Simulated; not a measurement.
CdI2: the effect of functional

Crystal: CdI2.

```
I Cd
1.0
     4.21552    0.00000    0.00000
    -2.10776    3.65074    0.00000
     0.00000    0.00000    6.81297
I Cd
2 1
Cartesian
  2.1078 1.2169 5.1152
  0.0000 2.4338 1.6978
  0.0000 0.0000 0.0000
```

The cell isn't the ideal one: volume scaled by 0.98.

Alike in all runs:

```yaml
Program: an electronic-structure code
Task: single point
Potentials_or_basis: built-in PAW
k_mesh: 7 × 7 × 4
Occupations: fermi-dirac, width 0.05 eV
Spin: no spin polarisation
```

| functional | cutoff | gap on the mesh (eV) | pressure (GPa) | largest force (eV/Å) |
| --- | --- | --- | --- | --- |
| LDA | 420 eV (not typed: the program's choice for these potentials) | 2.25 | -1.2 | 0.12 |
| PBEsol | 420 eV (not typed: the program's choice for these potentials) | 2.36 | 0.3 | 0.02 |
| r2SCAN | 500 eV (not typed: the program's choice for these potentials) | ? | ? | ? |

**Question.** What does the run with functional r2SCAN give?

**Answer.** gap on the mesh 2.89 eV; pressure 1.9 GPa; largest force 0.17 eV/Å.

Caveats: odd divisions of the mesh miss points on the zone boundary, where band edges often lie, so the gap on the mesh can be too wide; spin-orbit coupling is left out, which moves the levels of the heavy elements; the PAW data sets come from PBE, with cores solved anew for the run's functional, which leaves a small shift of forces and pressure; this functional lacks dispersion, which binds the layers, so the pressure and a relaxed spacing across them are unreliable (some runs).

A k mesh can miss the band edges.

Runs at the PBE level aren't shown here.

Wall time of the runs with 3 atoms in the input: LDA single point, 3.2 s; PBEsol single point, 3.8 s; r2SCAN single point, 10 s. They ran on 2 threads of Intel Xeon at 2.7 GHz. Launch command: `dft run input.yaml --threads 2 --pin off --max-ram 5632MiB --backend cpu --events-out ev --progress --plain --runs-dir out`. Each time covers all that its run computed. The hosts were shared with other jobs. The program was a development build.
